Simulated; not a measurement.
**Gradients around a point defect in SiO2 with arsenic replacing Si**

Defect: arsenic replacing Si, cell charge +1, 36 atoms; a supercell of SiO2 (space group R-3) built from a computed structure from the Materials Project (it need not be an observed phase), with the ions relaxed around the defect (PBE).

```
As Si O
1.0
    -6.24589   -3.60607    4.74170
     6.24589   -3.60607    4.74170
     0.00000    7.21214    4.74170
As Si O
1 11 24
Direct
  0.72673 0.21327 0.99987
  0.22585 0.71124 0.50108
  0.20770 0.99796 0.72746
  0.71119 0.50714 0.23129
  0.77212 0.28804 0.49848
  0.27519 0.78898 0.99978
  0.29376 0.50166 0.77346
  0.79196 0.99628 0.27870
  0.00311 0.72292 0.21024
  0.49539 0.22706 0.70302
  0.49722 0.77777 0.29071
  0.00406 0.27480 0.78527
  0.33954 0.64469 0.89725
  0.83806 0.14875 0.38981
  0.76091 0.44059 0.39712
  0.26155 0.94072 0.89685
  0.60545 0.15355 0.84663
  0.10396 0.66131 0.35614
  0.16008 0.85373 0.60531
  0.64885 0.35819 0.10613
  0.10511 0.73691 0.05884
  0.60078 0.23504 0.55378
  0.05459 0.10072 0.74355
  0.55967 0.60739 0.24231
  0.44614 0.39662 0.76386
  0.94073 0.89327 0.25977
  0.73929 0.04962 0.09885
  0.24476 0.55920 0.60284
  0.39487 0.76638 0.44189
  0.90712 0.27428 0.95053
  0.85661 0.60042 0.16173
  0.34985 0.10592 0.66414
  0.64389 0.89941 0.33778
  0.14859 0.39475 0.83185
  0.88835 0.33230 0.64919
  0.39697 0.83910 0.14448
```

Atoms are numbered from 1 in the order listed; like atoms form one site, named after its first atom.

The defect sits at fractional position (0.7267, 0.2133, 0.9999).

Level of theory: DFT, PBE, plane waves and PAW, scalar-relativistic, 420 eV cutoff, Γ-centred 2×2×2 k-points, Fermi–Dirac smearing 0.01 eV, cell charge +1.

Conventions: |V_zz| ≥ |V_yy| ≥ |V_xx|, η = (V_xx − V_yy)/V_zz, C_Q = eQV_zz/h.

Moments used: Q(75As) = 311.0 mb; Q(17O) = -25.58 mb. A dash for C_Q marks nuclei without such a moment.

The last gradient column comes from a run on the pure host: its own cell of 18 atoms at the same lattice, PBE, 4×4×4 k-points, ions relaxed with PBE. Small differences can come from the two k-meshes.

(1) What gradients do the nuclei at and around the defect feel?

## Answers

(1) The run is not spin-polarised.

```json
{"site": "As", "atoms alike": "1", "distance (Å)": "0.00", "to the next image (Å)": "8.63", "V_zz (10²¹ V/m²)": "-2.23", "η": "0.30", "C_Q (MHz)": "-16.8", "V_zz (η) in the pure host": "Si -0.69 (0.11)"}
{"site": "O27", "atoms alike": "1", "distance (Å)": "1.69", "to the next image (Å)": "7.22", "V_zz (10²¹ V/m²)": "15.20", "η": "0.30", "C_Q (MHz)": "-9.40", "V_zz (η) in the pure host": "9.53 (0.22)"}
{"site": "O17", "atoms alike": "1", "distance (Å)": "1.69", "to the next image (Å)": "7.47", "V_zz (10²¹ V/m²)": "15.43", "η": "0.24", "C_Q (MHz)": "-9.55", "V_zz (η) in the pure host": "9.65 (0.17)"}
{"site": "O20", "atoms alike": "1", "distance (Å)": "1.70", "to the next image (Å)": "7.48", "V_zz (10²¹ V/m²)": "15.01", "η": "0.29", "C_Q (MHz)": "-9.28", "V_zz (η) in the pure host": "9.65 (0.17)"}
{"site": "O30", "atoms alike": "1", "distance (Å)": "1.70", "to the next image (Å)": "7.11", "V_zz (10²¹ V/m²)": "14.79", "η": "0.37", "C_Q (MHz)": "-9.15", "V_zz (η) in the pure host": "9.53 (0.22)"}
{"site": "Si12", "atoms alike": "1", "distance (Å)": "3.14", "to the next image (Å)": "6.48", "V_zz (10²¹ V/m²)": "2.76", "η": "0.18", "C_Q (MHz)": "–", "V_zz (η) in the pure host": "-0.69 (0.11)"}
{"site": "Si8", "atoms alike": "1", "distance (Å)": "3.16", "to the next image (Å)": "6.47", "V_zz (10²¹ V/m²)": "3.23", "η": "0.28", "C_Q (MHz)": "–", "V_zz (η) in the pure host": "-0.69 (0.11)"}
{"site": "Si4", "atoms alike": "1", "distance (Å)": "3.17", "to the next image (Å)": "6.50", "V_zz (10²¹ V/m²)": "3.13", "η": "0.20", "C_Q (MHz)": "–", "V_zz (η) in the pure host": "-0.69 (0.11)"}
{"site": "Si10", "atoms alike": "1", "distance (Å)": "3.18", "to the next image (Å)": "6.48", "V_zz (10²¹ V/m²)": "3.39", "η": "0.25", "C_Q (MHz)": "–", "V_zz (η) in the pure host": "-0.69 (0.11)"}
{"site": "O29", "atoms alike": "1", "distance (Å)": "6.25", "to the next image (Å)": "6.49", "V_zz (10²¹ V/m²)": "9.45", "η": "0.24", "C_Q (MHz)": "-5.85", "V_zz (η) in the pure host": "9.53 (0.22)"}
{"site": "Si2", "atoms alike": "1", "distance (Å)": "7.10", "to the next image (Å)": "7.12", "V_zz (10²¹ V/m²)": "-0.63", "η": "0.09", "C_Q (MHz)": "–", "V_zz (η) in the pure host": "-0.69 (0.11)"}
```

The nearest sites are listed, then the nearest (where missing) and the farthest of each element: 11 of 36 sites, with |V_zz| up to 9.90 on the others.

Against the pure host, among the host's own atoms, the gradient tensor moves most on O17 at 1.69 Å, by 7.35 along its most changed direction (V_zz from 9.65 to 15.43); on Si2, the farthest listed (7.10 Å), it moves by 0.11. On Si12, Si8, Si4 and Si10 the largest value lies along another axis than in the host, so the two V_zz can't be compared directly.

The impurity has 4 O at 1.69–1.70 Å.

The defect repeats with the cell of 36 atoms, so it feels its images. O29 and Si2 lie about as near to a second image as to the first, so V_zz and η there (zeros too) aren't those beside a lone defect. A uniform background compensates the cell's charge.

The relaxation (7 steps) took 3 min of wall time (3 min of CPU time) and 1.3 GiB at its peak, on 1 thread of Intel Xeon CPU @ 2.60GHz (Ice Lake) (x86_64; 8 cores open to the job, memory cap 3.0 GiB, no GPU), a shared host with a load of 0.1 a core.
